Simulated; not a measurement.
ZnNi:

```
CELL_PARAMETERS angstrom
2.90830 0.00000 0.00000
0.00000 2.90830 0.00000
0.00000 0.00000 2.90830
ATOMIC_POSITIONS crystal
Zn 0.50000 0.50000 0.50000
Ni 0.00000 0.00000 0.00000
```

Base run:

```yaml
Program: an electronic-structure code
Functional: PBE
Potentials_or_basis: built-in PAW
Cutoff: "420 eV (not typed: the program's choice for these potentials)"
k_mesh: 8 × 8 × 8
Occupations: fermi-dirac, width 0.05 eV
Spin: collinear spin, ferromagnetic start
Starting_moments: "[0.0, 2.0] μB"
Fixed_moment: 2 μB
```

Its results: pressure 12.2 GPa; site moments Zn +0.21; Ni +1.40 μB.

Task: The run is repeated on the same cell with these changes: fixed moment from 2 μB to 0.5 μB; moments at the start from [0.0, 2.0] to [0.0, 0.5]. What comes out?

Result: Pressure -1.6 GPa; site moments Zn +0.02; Ni +0.44 μB.

Caveats: the total moment is fixed, so each spin has its own Fermi level; the thresholds are loose for stress.

Of two timed runs behind this (PBE single point; inputs of 2 atoms), the shorter took 1.5 s of wall time and the longer 1.7 s, on 2 threads of Arm Neoverse V2. The hosts were shared, and the program was a development build.
